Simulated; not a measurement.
KLuS2:

```
CELL_PARAMETERS angstrom
1.97450 1.13998 7.29033
-1.97450 1.13998 7.29033
0.00000 -2.27996 7.29033
ATOMIC_POSITIONS crystal
Lu 0.50000 0.50000 0.50000
K 0.00000 0.00000 0.00000
S 0.76631 0.76631 0.76631
S 0.23369 0.23369 0.23369
```

* Program: an electronic-structure code
* Task: single point
* Functional: PBE
* Potentials or basis: built-in PAW
* Cutoff: 420 eV (not typed: the program's choice for these potentials)
* k mesh: 8 × 8 × 8
* Occupations: fermi-dirac, width 0.05 eV
* Spin: no spin polarisation

On this cell: pressure 0.9 GPa; largest force 0.047 eV/Å; band gap on the k mesh 2.29 eV, indirect (least direct gap 3.12 eV).

The same run follows on a disturbed copy (atoms moved at random, drawn with an rms of 0.05 Å):

```xyz
4
Lattice="1.9745 1.1400 7.2903 -1.9745 1.1400 7.2903 0.0000 -2.2800 7.2903" Properties=species:S:1:pos:R:3 pbc="T T T"
Lu    0.0123   -0.0345   10.9072
K    -0.0424    0.0198   -0.0440
S    -0.0070    0.0234   16.7487
S     0.0042    0.0169    5.1105
```

Q: What does the disturbed cell give?

A: The energy moves by +3.1 meV/atom; pressure 0.8 GPa; largest force 0.299 eV/Å; band gap on the k mesh 2.29 eV, indirect (least direct gap 3.12 eV).

Forces on the atoms (eV/Å):
```
Lu  -0.071  0.234  0.172
K    0.063 -0.004  0.074
S    0.045 -0.133 -0.036
S   -0.037 -0.097 -0.210
```

Stress tensor (GPa, compression positive):
```
 0.90 -0.03 -0.11
-0.03  0.82  0.06
-0.11  0.06  0.82
```

Caveats: spin-orbit coupling is left out, which moves the levels of the heavy elements.

A k mesh can miss the band edges.

Cost: of two timed runs behind this (PBE single point; inputs of 4 atoms), the shorter took 6.5 s of wall time and the longer 61 s, on 2 threads of Arm Neoverse V1. Launch command: `dft run input.yaml --threads 2 --pin off --max-ram 5120MiB --backend cpu --events-out ev --progress --plain --runs-dir out`. The hosts were shared with other jobs. The program was a development build.
